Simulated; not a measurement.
# Li2Si2O5: Coordination and 17O quadrupole coupling

Cell: a computed structure from the Materials Project (it need not be an observed phase), taken as it stands.

Space group Ccc2 (No. 37); a = 5.7908, b = 14.6136, c = 4.7695 Å.

| site | Wyckoff | site symmetry | x | y | z |
| --- | --- | --- | --- | --- | --- |
| Li | 8d | 1 | 0.1513 | 0.0572 | 0.5945 |
| Si | 8d | 1 | 0.3443 | 0.1476 | 0.0946 |
| O9 | 8d | 1 | 0.8318 | 0.0709 | 0.4980 |
| O11 | 4c | ..2 | 0.7500 | 0.2500 | 0.5364 |
| O14 | 8d | 1 | 0.4053 | 0.8626 | 0.9311 |

One atom of each set is listed; the run and its k-mesh use a cell of 18 atoms with edges of 7.86, 7.86, 4.77 Å.

All values are calculated (DFT, PBE, plane waves and PAW, scalar-relativistic, 420 eV cutoff, Γ-centred 5×5×5 k-points, Fermi–Dirac smearing 0.02 eV), not measured.

Q(17O) = -25.58 mb.

Question: Order the O environments from the weakest to the strongest quadrupole coupling.
A. O9: 1 Si at 1.58 Å, 3 Li at 1.92–1.94 Å; also 1 Li at 2.85 Å
B. O11: 2 Si at 1.62 Å, angle 160°
C. O14: 2 Si at 1.65 Å, 1 Li at 2.04 Å; also 1 Li at 3.25 Å

Answer: A (2.82 MHz, η = 0.19), C (4.87 MHz, η = 0.63), B (5.99 MHz, η = 0.12).

At O9 V_zz points along its shortest bond, to Si (within 2°). At O11 V_zz points along the line of its two bonds (within 1°). Like point charges on the first shell alone (each adding as 1/d³) would give the same order, so the shape of the shell goes a long way to explain it.

At this cell the principal stresses reach 5 GPa in size with PBE, which can matter for small gradients. The largest force is 0.4 eV/Å, so the atoms aren't at the calculated equilibrium and relaxing them would move these values.

The run behind this (18 atoms in its input) took 55 s of wall time on one thread of Arm Neoverse V1. Launch command: `dft run input.yaml --threads 1 --pin off --max-ram 2560MiB --backend cpu --events-out ev --progress --plain --runs-dir out`. The host was shared, and the program was a development build.
